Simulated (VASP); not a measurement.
Wanted: the native input for a VASP 6.6.1 run.

```
Task                   : single point
Functional             : PBE
Potentials or basis    : VASP PAW PBE potentials, release 64 (Li_sv, O)
Cutoff                 : 520 eV
k mesh                 : 2 × 3 × 3
Occupations            : fermi-dirac, width 0.05 eV
Spin                   : no spin polarisation
Dipole correction      : no
Further INCAR settings : LREAL = Auto; ALGO = Fast; EDIFF = 1e-06; NBANDS = 76
```

The structure of Li7O16 (a cell with a defect) lies in POSCAR:

```
Li7O16
1.0
    8.0269680000      0.0000000000      0.0000000000
    0.0000000000      4.9032468600      0.0000000000
    0.0000000000      0.0000000000      5.9538708000
Li O
7 16
Direct
    0.2323721734      0.4846368270      0.2591199997
    0.0210401985      0.0274334546      0.4653266913
    0.2374032138      0.4699145415      0.7714991061
    0.4835563067     -0.0053964242      0.0121159834
    0.7703636043      0.5093781878      0.2911455519
    0.4871458314     -0.0094498607      0.4934537713
    0.9169913223      0.8078793732      0.8072561803
    0.0601745267      0.3797404155      0.0262902917
    0.4352819147      0.5823861375      0.0380611215
    0.3075369180      0.0783423741      0.2543768669
    0.1880722584      0.8946245468      0.2736607922
    0.0714851486      0.4185636699      0.5251286272
    0.4326130365      0.5830116414      0.4345504105
    0.3161602239      0.0735739012      0.7396705686
    0.1936933099      0.8883423830      0.7089433315
    0.5543614974      0.4017427750      0.0646075491
    0.9377797445      0.5595492290      0.0467309435
    0.8064083475      0.0936516176      0.3194187553
    0.6913260399      0.9085940658      0.2997685136
    0.5473209810      0.4007026479      0.4115480638
    0.9463981917      0.6017371926      0.5180738890
    0.7995382565      0.1258547688      0.6636138292
    0.6872841651      0.9364764066      0.6996602949
```

These files were run (other wordings do the same):

INCAR

```
SYSTEM = Li7O16
ALGO     = Fast           ! electronic algorithm
EDIFF    = 1E-6           ! SCF threshold, eV
ENCUT    = 520            ! plane-wave cutoff, eV
GGA      = PE             ! functional
ISIF     = 2              ! what is computed and relaxed
ISMEAR   = -1             ! smearing method
LASPH    = .True.         ! aspherical terms in the spheres
LCHARG   = .True.         ! write CHGCAR
LELF     = .True.         ! ELF
LREAL    = Auto         
LVHAR    = .True.       
LWAVE    = .False.        ! write WAVECAR
NBANDS   = 76             ! bands
NELM     = 60             ! most SCF steps
PREC     = Accurate       ! precision mode
SIGMA    = 0.05           ! smearing width, eV
```

KPOINTS

```
k-points
0
Gamma
  2 3 3
  0 0 0
```

Potentials or basis: VASP PAW PBE potentials, release 64 (Li_sv, O).

Launch:

```sh
$ cat potpaw_PBE.64/Li_sv/POTCAR potpaw_PBE.64/O/POTCAR > POTCAR
$ mpirun -np 1 vasp_std > vasp.out
```

It gave:

```
Largest force          : 0.575 eV/Å
Band gap on the k mesh : none (metal or under the smearing width)
```

Caveat: the k mesh is coarse (spacing up to 0.43 Å⁻¹), so the values aren't converged; an odd number of electrons without spin polarisation forces a metal; a magnetic or distorted state may lie lower.

Run time: 7.4 min on 1 thread of Intel(R) Xeon(R) Platinum 8488C (Sapphire Rapids) (shared host), peak memory 0.36 GiB.
